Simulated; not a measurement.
CdSe with an Se vacancy: do the settings matter for the field gradients?

This input was run with an electronic-structure code:

```yaml
crystal:
  lattice:
    - [8.6, 0.0, 0.0]
    - [-4.3, 7.4478184726, 0.0]
    - [0.0, 0.0, 14.04]
  atoms:
    - { symbol: Cd, position: [0.1666666666, 0.3333333334, 0.0] }
    - { symbol: Cd, position: [0.1666666666, 0.3333333334, 0.5] }
    - { symbol: Cd, position: [0.1666666666, 0.8333333334, 0.0] }
    - { symbol: Cd, position: [0.1666666666, 0.8333333334, 0.5] }
    - { symbol: Cd, position: [0.6666666666, 0.3333333334, 0.0] }
    - { symbol: Cd, position: [0.6666666666, 0.3333333334, 0.5] }
    - { symbol: Cd, position: [0.6666666666, 0.8333333334, 0.0] }
    - { symbol: Cd, position: [0.6666666666, 0.8333333334, 0.5] }
    - { symbol: Cd, position: [0.3333333334, 0.1666666666, 0.25] }
    - { symbol: Cd, position: [0.3333333334, 0.1666666666, 0.75] }
    - { symbol: Cd, position: [0.3333333334, 0.6666666666, 0.25] }
    - { symbol: Cd, position: [0.3333333334, 0.6666666666, 0.75] }
    - { symbol: Cd, position: [0.8333333334, 0.1666666666, 0.25] }
    - { symbol: Cd, position: [0.8333333334, 0.1666666666, 0.75] }
    - { symbol: Cd, position: [0.8333333334, 0.6666666666, 0.25] }
    - { symbol: Cd, position: [0.8333333334, 0.6666666666, 0.75] }
    - { symbol: Se, position: [0.1666666666, 0.3333333334, 0.6925] }
    - { symbol: Se, position: [0.1666666666, 0.8333333334, 0.1925] }
    - { symbol: Se, position: [0.1666666666, 0.8333333334, 0.6925] }
    - { symbol: Se, position: [0.6666666666, 0.3333333334, 0.1925] }
    - { symbol: Se, position: [0.6666666666, 0.3333333334, 0.6925] }
    - { symbol: Se, position: [0.6666666666, 0.8333333334, 0.1925] }
    - { symbol: Se, position: [0.6666666666, 0.8333333334, 0.6925] }
    - { symbol: Se, position: [0.3333333334, 0.1666666666, 0.4425] }
    - { symbol: Se, position: [0.3333333334, 0.1666666666, 0.9425] }
    - { symbol: Se, position: [0.3333333334, 0.6666666666, 0.4425] }
    - { symbol: Se, position: [0.3333333334, 0.6666666666, 0.9425] }
    - { symbol: Se, position: [0.8333333334, 0.1666666666, 0.4425] }
    - { symbol: Se, position: [0.8333333334, 0.1666666666, 0.9425] }
    - { symbol: Se, position: [0.8333333334, 0.6666666666, 0.4425] }
    - { symbol: Se, position: [0.8333333334, 0.6666666666, 0.9425] }
total_charge: 2
kpoints:
  mp_grid: { grid: [3, 3, 2] }
scf:
  occupations: { method: fermi_dirac, width: 0.01 }
  algorithm: density_mixing
  convergence: { dr2_threshold: 1.0e-11 }
hamiltonian:
  xc: pbe
  pseudopotentials: { kind: paw }
output:
  forces: true
  stress: true
  populations: true
  efg: { contact_densities: true }
accuracy: medium
```

It converged. Of its output the block on the nuclei alone is shown, without the SCF iterations, energies, forces and stress (one atom of each set, the first 14 sets):

```
--- PAW observables at the nuclei: V_zz in 10²¹ V/m², potentials from the cell's mean, atoms counted from 1 ---
  atom   1  Cd V_zz =   +20.952528   η = 0.0000   by run symmetry: allowed
            electrostatic potential = -7703.477563 V   contact ρ = 1035921.901105 e/Å³
  atom   2  Cd V_zz =    +2.261702   η = 0.0000   by run symmetry: allowed
            electrostatic potential = -7704.027863 V   contact ρ = 1035907.673833 e/Å³
  atom   3  Cd V_zz =    +4.035046   η = 0.1836   by run symmetry: allowed
            electrostatic potential = -7704.024619 V   contact ρ = 1035908.623168 e/Å³
  atom   4  Cd V_zz =    +2.231978   η = 0.5145   by run symmetry: allowed
            electrostatic potential = -7704.039732 V   contact ρ = 1035908.711993 e/Å³
  atom   9  Cd V_zz =   +18.656038   η = 0.0944   by run symmetry: allowed
            electrostatic potential = -7703.200721 V   contact ρ = 1035920.868588 e/Å³
  atom  10  Cd V_zz =    +4.585769   η = 0.0364   by run symmetry: allowed
            electrostatic potential = -7704.122875 V   contact ρ = 1035909.416521 e/Å³
  atom  15  Cd V_zz =    +1.346527   η = 0.0000   by run symmetry: allowed
            electrostatic potential = -7703.859412 V   contact ρ = 1035907.728951 e/Å³
  atom  16  Cd V_zz =    +2.792914   η = 0.0000   by run symmetry: allowed
            electrostatic potential = -7704.185097 V   contact ρ = 1035908.758516 e/Å³
  atom  17  Se V_zz =    -1.358154   η = 0.0000   by run symmetry: allowed
            electrostatic potential = -4709.766153 V   contact ρ = 262876.772158 e/Å³
  atom  18  Se V_zz =   +14.047326   η = 0.3907   by run symmetry: allowed
            electrostatic potential = -4709.197822 V   contact ρ = 262878.510148 e/Å³
  atom  19  Se V_zz =    +0.234738   η = 0.6500   by run symmetry: allowed
            electrostatic potential = -4709.709382 V   contact ρ = 262877.312341 e/Å³
  atom  24  Se V_zz =    +9.402478   η = 0.0406   by run symmetry: allowed
            electrostatic potential = -4709.420125 V   contact ρ = 262878.141799 e/Å³
  atom  25  Se V_zz =    +8.184954   η = 0.1949   by run symmetry: allowed
            electrostatic potential = -4709.485543 V   contact ρ = 262877.960482 e/Å³
  atom  30  Se V_zz =    -0.831239   η = 0.0000   by run symmetry: allowed
            electrostatic potential = -4709.733640 V   contact ρ = 262876.310262 e/Å³
```

(1) Can these gradients be trusted, and how do they compare with a run on standard settings?

## Answers

(1) They agree with the standard run. Against the standard input the change is `scf.algorithm`: not typed → density_mixing; `accuracy`: not typed → medium; `scf.convergence.dr2_threshold`: not typed → 1e-11. A site carries the number of its first atom; V_zz in 10²¹ V/m².

| site | atom | V_zz standard | η standard | V_zz here | η here |
| --- | --- | --- | --- | --- | --- |
| Cd1 | 1 | 21.0 | 0.00 | 21.0 | 0.00 |
| Cd2 | 2 | 2.26 | 0.00 | 2.26 | 0.00 |
| Cd4 | 4 | 2.23 | 0.51 | 2.23 | 0.51 |
| Cd9 | 9 | 18.66 | 0.09 | 18.66 | 0.09 |
| Cd10 | 10 | 4.59 | 0.04 | 4.59 | 0.04 |
| Cd15 | 15 | 1.35 | 0.00 | 1.35 | 0.00 |
| Se17 | 17 | -1.36 | 0.00 | -1.36 | 0.00 |
| Se18 | 18 | 14.05 | 0.39 | 14.05 | 0.39 |
| Se19 | 19 | 0.23 | 0.65 | 0.23 | 0.65 |
| Se24 | 24 | 9.40 | 0.04 | 9.40 | 0.04 |
| Se25 | 25 | 8.18 | 0.19 | 8.18 | 0.19 |
| Se31 | 31 | -2.05 | 0.00 | -2.05 | 0.00 |

All printed values agree. The table leaves out 3 of the 15 sites, with |V_zz| up to 4.04; their tensors move by 0.01 at most along any direction. SCF iterations: 13 and 21.

On the reference run: The run isn't spin-polarised, and a state with spin may lie lower. The defect repeats with the cell of 31 atoms, so it feels its images: sites between two images don't show the values beside a lone defect, and zeros or small values of η there can come from the images' arrangement. Cd and Se carry a gradient in the pure host already, so the values there aren't the defect's effect alone. A uniform background compensates the cell's charge. The defect cell has no gap above 0.1 eV on its mesh, so the values can hang on the smearing and the k-mesh. Without spin–orbit coupling (the program notes it for Cd) the gradients can shift by some per cent, and by up to a factor of two as the program warns. The neighbours have not yet relaxed around the defect (largest force 0.90 eV/Å), and relaxing can change the values around it severalfold.

Of two timed runs behind this (inputs of 31 atoms), the shorter took 2.1 min of wall time and the longer 2.8 min, on 4 threads of Arm Neoverse V1. Launch command: `dft run input.yaml --threads 4 --pin off --max-ram 8192MiB --backend cpu --events-out ev --progress --plain --runs-dir out`. The machines were shared, and the program was a development build.
